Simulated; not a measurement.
Magnetic and orbital states of Li2CuO2

The cell (5 atoms) is Li2CuO2 as a measured crystal structure (space group Immm). Source: COD entry 1540095; it may be a high-temperature, high-pressure or metastable form.

```
Li O Cu
1.0
    -1.42025    1.81610    4.66200
     1.42025   -1.81610    4.66200
     1.42025    1.81610   -4.66200
Li O Cu
2 2 1
Direct
  0.71870 0.71870 0.00000
  0.28130 0.28130 0.00000
  0.14270 0.64270 0.50000
  0.85730 0.35730 0.50000
  0.00000 0.00000 0.00000
```

Site labels below count the atoms in this order, from 1.

Level of theory: DFT, HSE06, PAW, plane waves, scalar-relativistic.

```yaml
Plane-wave_cutoff: 420 eV
k-point_mesh: 3×4×4 (Γ-centred)
Occupations: Fermi–Dirac smearing, 0.05 eV
Valence_electrons: 37
```


Pressures are approximate, as the exchange loop's threshold is loose for stress. With one magnetic atom in the cell its copies can only be parallel; orders in a larger cell may lie lower.

The mesh is coarse, so energy differences (and at times their sign) aren't converged. The mesh has less symmetry than the lattice, which lowers the symmetry of the run.

Command:
```sh
dft run input.yaml --threads 4 --pin off --max-ram 10240MiB --backend cpu --events-out ev --progress --plain --runs-dir out
```

Machine: 4 threads of Arm Neoverse V1, with other jobs on the host.

Plain SCF: the run stops at the first self-consistent solution. Under a hybrid the search levels only allow a further exchange loop from another filling of the frontier levels; the end state isn't tested for a lower one. Iterations are summed over the PBE start and the exchange cycles. Ends within 0.2 meV/atom and 0.1 μB count as one state.

State 1 (lowest found): spin-polarised, site moments Cu5 0.71 μB, total 1.00 μB per cell, a gap of 3.20 eV on the k-mesh; pressure 1.6 GPa. Reached from:
- spin on, no moments given (the program may seed its own), plain SCF: 34 iterations, 29 s
- usual moment, plain SCF [Cu5 1.00 μB]: 41 iterations, 31 s
- usual moment scaled by 0.1, plain SCF [Cu5 0.10 μB]: 44 iterations, 30 s
- usual moment times 0.5, plain SCF [Cu5 0.50 μB]: 40 iterations, 29 s
- the moments in brackets, standard search level [Cu5 1.00 μB]: 41 iterations, 30 s
- the moments in brackets, symmetry off, plain SCF [Cu5 1.00 μB]: 41 iterations, 40 s
- usual moment, default search level [Cu5 1.00 μB]: 41 iterations, 30 s

State 2, 186 meV/atom higher: non-magnetic (no spin polarisation), no gap on the k-mesh; pressure 2.4 GPa. Reached from:
- no spin polarisation: 27 iterations, 14 s

8 runs converged, to 2 different states. Switching spin polarisation off costs 186 meV/atom. The search isn't exhaustive: larger magnetic cells and non-collinear orders weren't tried.
